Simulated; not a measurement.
## Sb on a N site in BN

Computed with DFT PBE, scalar-relativistic, plane waves, PAW. Settings: 420 eV cutoff, 2×2×2 k-mesh, Gaussian smearing of 0.01 eV, collinear spin in charge +1, -1 alone.

Host crystal, relaxed:

```
CELL_PARAMETERS angstrom
2.51218 0.00000 0.00000
-1.25609 2.17561 0.00000
0.00000 0.00000 8.34316
ATOMIC_POSITIONS crystal
B 0.33333 0.66667 0.25000
B 0.66667 0.33333 0.75000
N 0.33333 0.66667 0.75000
N 0.66667 0.33333 0.25000
```

Supercell of 48 atoms, rows in host cell vectors: 0 0 -1; 2 -2 0; -4 -2 0. Atoms relax at the host's cell, keeping the symmetry that the supercell leaves at the site. The cell is small, so energies carry finite-size errors of tenths of an eV. The host's Kohn–Sham gap is 4.40 eV. Atoms are taken from and returned to the elements' standard states. Charged cells are corrected for image charges with the computed static dielectric tensor (mean 4.4) and aligned with the host's potential at far atoms (alignment terms reach 0.75 eV; the program doubts the alignment in some charges, where it is up to 0.75 eV). No band-filling term is added, and the Fermi level counts from the host's valence band top.

Spin-orbit coupling is left out, which matters for the bands and energies of heavy elements.

Defect: Sb on a N site at (0.333, 0.667, 0.750) of the host cell.

Problem. What is the formation energy of the neutral defect?

Solution. 14.17 eV.

Problem. Does the neutral defect carry a moment, and how do its surroundings relax?

Solution. The neutral run had no spin polarisation, so a moment wasn't tested. The nearest neighbours before are 3 B at 1.45 Å; after relaxation the atoms near the site are 3 B at 1.87 Å; the largest move is 0.42 Å.

Problem. Charges +1, 0, -1 were computed. Which is stable where in the gap?

Solution. Among the charges computed the stable one is +1 at the valence band top, changing to 0 at 0.66 eV. In charge -1 the extra carrier would gain by moving to a band edge of the host, so it isn't bound in the gap. In charge +1, -1 the cell has partly filled bands: a level of the defect may be part filled, the carrier may sit in the host's bands, or levels may cross between the k points, so transitions that involve it are doubtful. Levels between neighbouring charges: (+1/0) 0.66 eV, (0/-1) 4.66 eV.

Timing: 7 of the runs behind this (inputs of 2 to 48 atoms) took 0.82 to 75 s of wall time each (median 18 s), on 1 to 8 threads of Intel Xeon 6975P-C (Granite Rapids), where recorded. Of these: PBE single point, 2.5 s on 4 threads; PBE relaxation (3 runs), 48 to 75 s each on 4 threads. Launch command of the longest: `dft run input.yaml --threads 4 --pin off --max-ram 6144MiB --backend cpu --events-out ev --progress --plain --runs-dir out`. This isn't a like-for-like benchmark. Some machines were shared with other jobs. The program was a development build.
